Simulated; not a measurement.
The system is TiAs.

```
As Ti
1.0
     3.68019    0.00000    0.00000
    -1.84009    3.18714    0.00000
     0.00000    0.00000    6.02367
As Ti
2 2
Direct
  0.33333 0.66667 0.25000
  0.66667 0.33333 0.75000
  0.00000 0.00000 0.00000
  0.00000 0.00000 0.50000
```

The cell is a database's computed one.

```yaml
Program: an electronic-structure code
Task: relaxation of cell and atoms
Functional: PBEsol
Potentials_or_basis: built-in PAW
Cutoff: "420 eV (not typed: the program's choice for these potentials)"
k_mesh: 8 × 8 × 5
Occupations: fermi-dirac, width 0.05 eV
Spin: no spin polarisation
```

At the start: volume 17.66 Å³/atom.

Q: Where does the relaxation end?

A: It ends after 5 steps and the volume is 17.07 Å³/atom (-3.3 %); space group P6_3/mmc (No. 194, to 0.05 Å).

Step by step:
```csv
step,energy change (eV),largest force (eV/Å),volume (Å³)
1,0.0000,0.0000,70.65
2,-0.0330,0.0000,67.78
3,-0.0363,0.0000,68.33
4,-0.0363,0.0000,68.29
5,-0.0360,0.0000,68.29
```

Final structure:
```cif
data_structure
_symmetry_space_group_name_H-M 'P 1'
_symmetry_Int_Tables_number 1
_cell_length_a 3.5921
_cell_length_b 3.5921
_cell_length_c 6.1112
_cell_angle_alpha 90.000
_cell_angle_beta 90.000
_cell_angle_gamma 120.000
_cell_volume 68.29
loop_
_atom_site_label
_atom_site_type_symbol
_atom_site_fract_x
_atom_site_fract_y
_atom_site_fract_z
_atom_site_occupancy
As1 As 0.33333 0.66667 0.25000 1
As2 As 0.66667 0.33333 0.75000 1
Ti1 Ti 0.00000 0.00000 0.00000 1
Ti2 Ti 0.00000 0.00000 0.50000 1
```

Caveat: the plane-wave basis is chosen anew once the cell has moved, so the energies of steps on either side of that aren't comparable; the PAW data sets come from PBE, with cores solved anew for the run's functional, which leaves a small shift of forces and pressure.

The PBEsol cell relaxation behind this (4 atoms in its input) took 10 s of wall time on 2 threads of AMD EPYC 7R43 (Zen 3), with a peak memory of 0.47 GiB. The command was `dft run input.yaml --threads 2 --pin off --max-ram 5632MiB --backend cpu --events-out ev --progress --plain --runs-dir out`. The host was shared, and the program was a development build.
